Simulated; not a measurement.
CuI (Marshite) under changes of volume

One of the cells (27.859 Å³/atom); the others are scaled copies at fixed shape and fractional positions:

```xyz
2
Lattice="0.0000 3.0315 3.0315 3.0315 0.0000 3.0315 3.0315 3.0315 0.0000" Properties=species:S:1:pos:R:3 pbc="T T T"
I     0.0000    0.0000    0.0000
Cu    4.5473    4.5473    4.5473
```

* Program: an electronic-structure code
* Functional: r2SCAN
* Potentials or basis: all-electron LAPW, scalar-relativistic
* Cutoff: 283 eV (chosen from the basis error)
* Basis error allowed: 0.001 eV/atom
* k mesh: 8 × 8 × 8
* Occupations: fermi-dirac, width 0.05 eV
* Spin: no spin polarisation

| volume (Å³/atom) | energy over the lowest point (meV/atom) | pressure (GPa) | gap on the mesh (eV) |
| --- | --- | --- | --- |
| 26.188 | ? | ? | ? |
| 26.745 | 1.48 | 0.9 | 1.73 |
| 27.302 | 0.00 | 0.0 | 1.67 |
| 27.859 | 1.64 | -0.9 | 1.61 |
| 28.417 | 6.01 | -1.6 | 1.55 |
| 28.974 | 12.78 | -2.3 | 1.50 |
| 29.531 | 21.68 | -2.8 | 1.45 |

Q: What does the run at 26.188 Å³/atom give?

A: Energy over the lowest point 6.47 meV/atom; pressure 2.0 GPa; gap on the mesh 1.80 eV.

Worked out: A Birch-Murnaghan fit of order 3 (a polynomial in V^(-2/3)) to the other rows has its minimum at 27.28 Å³/atom with B0 = V·E''(V) = 44 GPa and B' = 5.2. It gives 6.47 meV/atom at 26.188 Å³/atom, against the run's 6.47, and -dE/dV = 2.0 GPa, against 2.0. A straight line through the other rows of the gap, of slope -2.84 eV per unit of ln V (its deformation potential), extrapolates to 1.79 eV, against the run's 1.80.

Energies are extrapolated to zero smearing.

Caveats: spin-orbit coupling is left out, which moves the levels of the heavy elements.

Cost: 7 timed runs behind this (r2SCAN single point; inputs of 2 atoms) needed 21 to 23 s of wall time each (median 21 s), on one thread of Intel Xeon Platinum 8259CL (Skylake/Cascade Lake). Launch command: `dft run input.yaml --threads 1 --pin off --max-ram 3072MiB --backend cpu --events-out ev --progress --plain --runs-dir out`. The hosts were shared, so the times are rough. The program was a development build.
